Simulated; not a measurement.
Crystal: NbP2.

```
Nb P
1.0
     4.44400   -1.65186    0.00000
     4.44400    1.65186    0.00000
    -3.68224    0.00000    6.62289
Nb P
2 4
Direct
  0.15985 0.15985 0.20117
  0.84015 0.84015 0.79883
  0.86732 0.86732 0.47361
  0.13268 0.13268 0.52639
  0.40271 0.40271 0.09848
  0.59729 0.59729 0.90152
```

The cell comes from a database or a generator and needn't be the stable form of this composition.

```yaml
Program: an electronic-structure code
Task: single point
Functional: PBE
Potentials_or_basis: built-in PAW
Cutoff: "420 eV (not typed: the program's choice for these potentials)"
k_mesh: 9 × 9 × 4
Occupations: fermi-dirac, width 0.05 eV
Spin: no spin polarisation
```

On this cell: pressure -0.7 GPa; largest force 0.224 eV/Å; band gap on the k mesh none (metal or under the smearing width).

The same run follows on a disturbed copy (atoms moved at random, drawn with an rms of 0.05 Å):

```
Nb P
1.0
     4.44400   -1.65186    0.00000
     4.44400    1.65186    0.00000
    -3.68224    0.00000    6.62289
Nb P
2 4
Direct
  0.15165 0.16587 0.19905
  0.85455 0.82394 0.79957
  0.87349 0.87529 0.47935
  0.13889 0.12704 0.52790
  0.40211 0.40523 0.09628
  0.58922 0.60225 0.89824
```

Question: What changes?

Answer: The energy (extrapolated to zero smearing) moves by +12.1 meV/atom; pressure -0.4 GPa; largest force 1.076 eV/Å; band gap on the k mesh none (metal or under the smearing width).

Forces on the atoms (eV/Å):
```
Nb   0.362 -0.310  0.419
Nb   0.238  0.794 -0.153
P   -0.932 -0.011 -0.539
P    0.683 -0.055 -0.097
P   -0.293 -0.153  0.222
P   -0.058 -0.265  0.148
```

Stress tensor (GPa, compression positive):
```
 1.43 -0.31  0.27
-0.31 -1.44 -0.33
 0.27 -0.33 -1.17
```

Time and hardware: of two timed runs behind this (PBE single point; inputs of 6 atoms), the shorter needed 7 s of wall time and the longer 19 s, on 2 threads of Arm Neoverse V1. Launch command: `dft run input.yaml --threads 2 --pin off --max-ram 5120MiB --backend cpu --events-out ev --progress --plain --runs-dir out`. The hosts were shared, and the program was a development build.
